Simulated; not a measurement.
Crystal: Mo2C.

```
CELL_PARAMETERS angstrom
3.05605 0.00000 0.00000
-1.52802 2.64662 0.00000
0.00000 0.00000 4.63896
ATOMIC_POSITIONS crystal
Mo 0.66667 0.33333 0.75023
Mo 0.33333 0.66667 0.24977
C 0.00000 0.00000 0.50000
```

The cell comes from a database or a generator and needn't be the stable form of this composition.

A run of the program on this cell left the log below. Logs are shortened: lines on timing, memory, paths and dates and some standing lists are left out, and cuts for length are marked.

```text
Warning: RAYON_NUM_THREADS=2 ignored (pool sized by the plan → 2); use --threads N
Mo: projections on atomic orbitals take those of the free atom [Ar 3d10] 4s2 4p6 4d5 5s1, of charge +0.00 (hamiltonian.pseudopotentials.projection_atoms); the dataset's partial waves leave at most 6.0e-6 of an orbital's norm unspanned inside its sphere
C: projections on atomic orbitals take those of the free atom [He] 2s2 2p2, of charge +0.00 (hamiltonian.pseudopotentials.projection_atoms); the dataset's partial waves leave at most 3.7e-9 of an orbital's norm unspanned inside its sphere
scf.n_extra_bands = 7 over 16 filled bands (N_el = 32.0): the run solves 23 bands
Engine: dft, aarch64-unknown-linux-gnu
Pseudopotentials: kind: paw
Pseudopotential: Mo, paw, valence charge 14, recommended cutoff 500 eV (meta_gga), Mo.paw
Pseudopotential: C, paw, valence charge 4, recommended cutoff 500 eV (meta_gga), C.paw
Functional definition: r2SCAN
  parameter k0 = 0.174
  parameter k1 = 0.065
  parameter a1 = 4.9479
  exchange = r2scan_x(k0 = k0, k1 = k1, a1 = a1)
  correlation = r2scan_c
Crystal: 3 atoms, lattice volume = 37.521 Å³
Basis set: ecut = 500 eV, 953 PW (Γ), exchange–correlation on 96×96×144 points (64 copies of the dense FFT grid, shifted against one another)
Bands: 23, of which v1, the nominal top of the filled ones, is band 16 counted from 1 (15 counted from 0)
Symmetry: 12 space group operations
Space group: P-3m1 (ITA 164), of the structure as read, at distance tolerance 3.3e-5 Å
k-points: 72 of 600
Non-local potential: Mo, projectors of the file, l = 0: 3, l = 1: 2, l = 2: 2, l = 3: 1
Non-local potential: C, projectors of the file, l = 0: 2, l = 1: 2, l = 2: 1
PAW form: soft (Blöchl's): semilocal exchange-correlation on the pseudo side does not see the compensation charge
PAW frozen core: Mo, regenerated for the run's functional (the file was generated under x = pbe(κ = 0.804, μ = 0.2195149727645171), c = pbe(β = 0.06672455060314922))
PAW frozen core: C, regenerated for the run's functional (the file was generated under x = pbe(κ = 0.804, μ = 0.2195149727645171), c = pbe(β = 0.06672455060314922))
PAW one-centre angular grid: Mo, 590 points (default); XC on 160 Gauss nodes
PAW one-centre angular grid: C, 302 points (default); XC on 239 of its mesh's 2573 points in the sphere
Initial density: superposition of atomic densities (chi_scale 0.1, normalization cell, long waves of neutral atoms under a Hubbard term (reshape's long-wave potential 0.01 eV rms, cloud 2.30 Å wide))
Initial wavefunctions: pseudopotential atomic-orbital guess
Functional: x = r2scan, c = r2scan; τ floored in thin density (d = 2e-4 eV/Å³)
[... 13 lines left out ...]
NSCF: frozen V_eff on 211 k-points
SCF converged after 10 iterations
Free energy (F): -10177.117134 eV
Harris-Foulkes:  -10177.117135 eV  (|F-HF|=4.38e-8)
Internal energy: -10177.100828 eV  (E = F + TS)
E sigma→0 (E₀):  -10177.108981 eV
Entropy (-TS):   -0.016306 eV (-5.435 meV/atom)
Fermi energy:    19.906746 eV
--- Per-component energies (eV) ---
  E_band       = -141.443567
  E_kinetic    = 969.814841
  E_local      = -1736.623591  (includes V_loc(G=0)·N_el)
  E_nonlocal   = 310.133358
  E_hartree    = 575.870614
  E_xc         = -405.096942
  E_vxc        = -578.854651  (∫ρ·V_xc dr)
  E_hubbard    = 9.909880  (on-site DFT+U / exact-exchange correction)
  E_vhub       = -0.605881  (the Hubbard potential's part of the band-sum identity)
  E_paw        = -6534.434190  (= ΣΔE_a)
  E_vpaw       = -294.422056  (= ΣTr[D̂ρ^β])
  E_aug_tail   = 0.000002  (compensation charges beyond the density's cutoff)
  E_vtau       = 37.366209  (kinetic-family band-sum trace: ∫τ·v_τ [+ j·A + Jᵃ·Aᵃ] dr)
  E_ewald      = -3366.207619
  E_core_change = -0.467181  (= ΣΔE_core)
  E_smearing   = -0.016306  (= −TS)
  E_closure    = -0.000000  (closes the sum)
  Σ components = -10177.117134   (vs F -10177.117134, Δ=0.00e0)
--- Forces (eV/Å), atoms counted from 1 ---
  atom   1  Mo     0.00000000    -0.00000000     0.06704313
  atom   2  Mo     0.00000000     0.00000000    -0.06704313
  atom   3  C      0.00000000     0.00000000     0.00000000
  max |Σ_I F_I| component: 3.70e-17 eV/Å
--- Stress (GPa, compression-positive) ---
       -0.247243      -0.000000       0.000000
       -0.000000      -0.247243       0.000000
        0.000000       0.000000       0.398444
  P = ⅓ Tr σ = -0.0320 GPa (-0.320 kbar)
--- Band table (eV; the first three rows and the last of 72) ---
  k-point 0: bands = ["-43.6908", "-43.5090", "-17.5343", "-16.7841", "-16.7841", "-16.6290", "-16.6290", "-16.4468", "5.9406", "12.3144", "14.4823", "14.4823", "17.1011", "18.4330", "18.4330", "18.6382", "18.8624", "18.8624", "20.6143", "20.6143", "21.9937", "26.9113", "26.9113"]
  k-point 1: bands = ["-43.6789", "-43.5213", "-17.4664", "-16.7738", "-16.7738", "-16.6394", "-16.6394", "-16.5231", "6.0397", "12.2443", "14.3818", "14.3818", "17.0871", "18.3578", "18.4591", "18.4591", "18.9087", "18.9087", "20.9674", "20.9674", "22.4902", "26.3831", "26.3831"]
  k-point 2: bands = ["-43.6462", "-43.5547", "-17.2798", "-16.7457", "-16.7457", "-16.7267", "-16.6680", "-16.6680", "6.2499", "12.0751", "14.2080", "14.2080", "17.1063", "17.9263", "18.0903", "18.0903", "19.7310", "19.7310", "21.4065", "21.4065", "23.3363", "25.3546", "25.3546"]
  k-point 71: bands = ["-43.5253", "-43.5250", "-17.3579", "-17.3423", "-17.1451", "-17.0731", "-16.6393", "-16.6365", "7.0416", "13.1321", "13.2570", "14.4881", "17.1862", "17.3962", "17.5245", "19.3515", "20.1549", "21.0124", "22.8916", "23.3903", "24.9859", "25.3436", "27.8083"]
Occupation matrices written to <dir>
```

Task: Write the input and the command behind it.

Result: Projected density of states with r2SCAN+U, no spin polarisation. The files as run (others can give the same):

input.yaml
```yaml
crystal:
  lattice:
    - [3.0560497016, 0.0, 0.0]
    - [-1.5280248508, 2.6466166768, 0.0]
    - [0.0, 0.0, 4.63895685]
  atoms:
    - { symbol: Mo, position: [0.6666666667, 0.3333333333, 0.75023157] }
    - { symbol: Mo, position: [0.3333333333, 0.6666666667, 0.24976843] }
    - { symbol: C, position: [0.0, 0.0, 0.5] }
hamiltonian:
  xc: r2scan
  pseudopotentials: { kind: paw }
  hubbard: { sites: [{ species: Mo, l: d, u_eff: 4.0 }] }
kpoints:
  mp_grid: { grid: [10, 10, 6] }
scf:
  occupations: { method: fermi_dirac, width: 0.05 }
  n_extra_bands: 7
output:
  forces: true
  stress: true
  eigenvalues: true
  dos: { projected: true, de: 0.05, nscf_kmesh: { grid: [15, 15, 9] } }
```

Potentials or basis: built-in PAW.
Run with:
```bash
$ dft run input.yaml --threads 2 --pin off --max-ram 5632MiB --backend cpu --events-out ev --progress --plain --runs-dir out
```

Caveat: U without spin polarisation on a metal has little footing; the PAW data sets come from PBE, with cores solved anew for the run's functional, which leaves a small shift of forces and pressure; the U is typed as a test and isn't derived for this compound; the density of states is complete only up to the lowest level of the last band computed.

Timing: the run behind this (3 atoms in its input) took 11 s on 2 threads of Arm Neoverse V1, with a peak memory of 0.51 GiB. The host was shared with other jobs. The program was a development build.
